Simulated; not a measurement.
# TbZn: competing structures

Method: DFT PBE, scalar-relativistic, plane waves, PAW, and for the lanthanide a 4f-in-core norm-conserving potential. All cells share a 690 eV cutoff and Γ-centred k meshes spaced at most about 0.3 Å⁻¹ (about 0.25 or finer for metals, 2π included). No spin polarisation.

Energies over the elements count from the elements' standard structures at the same level, with no fitted energy shifts.

These are static total energies at zero pressure. Larger cells and other orderings weren't all tried, so the list isn't exhaustive.

Invented guesses and database cells were relaxed alike, and ends that match in structure were merged. ΔE counts from the first row. Coordination counts all near atoms (those within 1.25 times the shortest distance at each site; a plus sign parts nearer from farther groups). The ends were matched against large subsets of the Crystallography Open Database and the Materials Project, so a missing match doesn't prove that a structure is unreported.

| # | reached from | type and space group | atoms | Å³/atom | coordination | ΔE (meV/atom) | gap on mesh (eV) | in databases |
| --- | --- | --- | --- | --- | --- | --- | --- | --- |
| 1 | a cell as deposited in COD | caesium chloride, Pm-3m (No. 221) | 2 | 22.8 | Tb 8+6, Zn 8+6 | 0 | 0.00 | COD |
| 2 | MgGa type (R-3m) | CuPt (L1_1), R-3m (No. 166) | 2 | 25.3 | Tb 6+6, Zn 6+6 | 220 | 0.00 | no match |
| 3 | PmPr type (P-6m2) | P-6m2 (No. 187) | 2 | 24.8 | Tb 6+6, Zn 6+6 | 291 | 0.00 | no match |

The lowest: Space group Pm-3m (No. 221), cubic, a = 3.572 Å. Tb has 8 Zn at 3.09 Å and 6 Tb at 3.57 Å; Zn has 8 Tb at 3.09 Å and 6 Zn at 3.57 Å. Its energy over the elements is −0.35 eV/atom. It is a structure that the Crystallography Open Database (COD) lists.

```
Tb Zn
1.0
     3.57204    0.00000    0.00000
     0.00000    3.57204    0.00000
     0.00000    0.00000    3.57204
Tb Zn
1 1
Direct
  0.00000 0.00000 0.00000
  0.50000 0.50000 0.50000
```

The second: Space group R-3m (No. 166), trigonal, a = 3.628 Å, c = 13.300 Å. Around Tb lie 6 Zn at 3.05 Å and 6 Tb at 3.63 Å; around Zn lie 6 Tb at 3.05 Å and 6 Zn at 3.63 Å. Counting all near atoms, the first has Tb 8+6, Zn 8+6 and the second has Tb 6+6, Zn 6+6. Cells relaxed within their symmetry can be saddle points.

```cif
data_structure
_symmetry_space_group_name_H-M 'P 1'
_symmetry_Int_Tables_number 1
_cell_length_a 4.9034
_cell_length_b 4.9034
_cell_length_c 4.9034
_cell_angle_alpha 43.427
_cell_angle_beta 43.427
_cell_angle_gamma 43.427
_cell_volume 50.54
loop_
_atom_site_label
_atom_site_type_symbol
_atom_site_fract_x
_atom_site_fract_y
_atom_site_fract_z
_atom_site_occupancy
Tb1 Tb 0.50000 0.50000 0.50000 1
Zn1 Zn 0.00000 0.00000 0.00000 1
```

Some structure types and database cells were kept out of the candidates from the start, so a known form may be missing.

The lanthanide is trivalent by construction, without f bands, f moments or other valences. The reference runs of the other elements, and any phases without the lanthanide, used 420 eV, which shifts energies against them by under 10 meV/atom. The lanthanide's reference is the lowest of its hcp, dhcp and fcc cells.
